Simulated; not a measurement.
Crystal: AgI.

```
I Ag
1.0
     0.00000    3.23650    3.23650
     3.23650    0.00000    3.23650
     3.23650    3.23650    0.00000
I Ag
1 1
Direct
  0.75000 0.75000 0.75000
  0.00000 0.00000 0.00000
```

Measurements of this composition are mostly on another form, of space group No. 229.

Base run:

- Program: an electronic-structure code
- Functional: PBE
- Potentials or basis: built-in PAW
- Cutoff: 420 eV (not typed: the program's choice for these potentials)
- k mesh: 7 × 7 × 7
- Occupations: fermi-dirac, width 0.05 eV
- Spin: no spin polarisation
- Hubbard terms: Ag d U = 8 eV

Its results: band gap on the k mesh 2.05 eV, direct; pressure 3.2 GPa.

The run is repeated on the same cell with these changes: hubbard terms from Ag d U = 8 eV to Ag d U = 3 eV. What comes out?

Band gap on the k mesh 1.70 eV, direct; pressure 2.6 GPa.

Caveats: odd divisions of the mesh miss points on the zone boundary, where band edges often lie, so the gap on the mesh can be too wide; spin-orbit coupling is left out, which moves the levels of the heavy elements; the density of states is complete only up to the lowest level of the last band computed.

Timing: two timed runs behind this (inputs of 2 atoms) needed 4.3 s of wall time each, on 2 threads of Arm Neoverse V2. Launch command: `dft run input.yaml --threads 2 --pin off --max-ram 5632MiB --backend cpu --events-out ev --progress --plain --runs-dir out`. The hosts were shared, and the program was a development build.
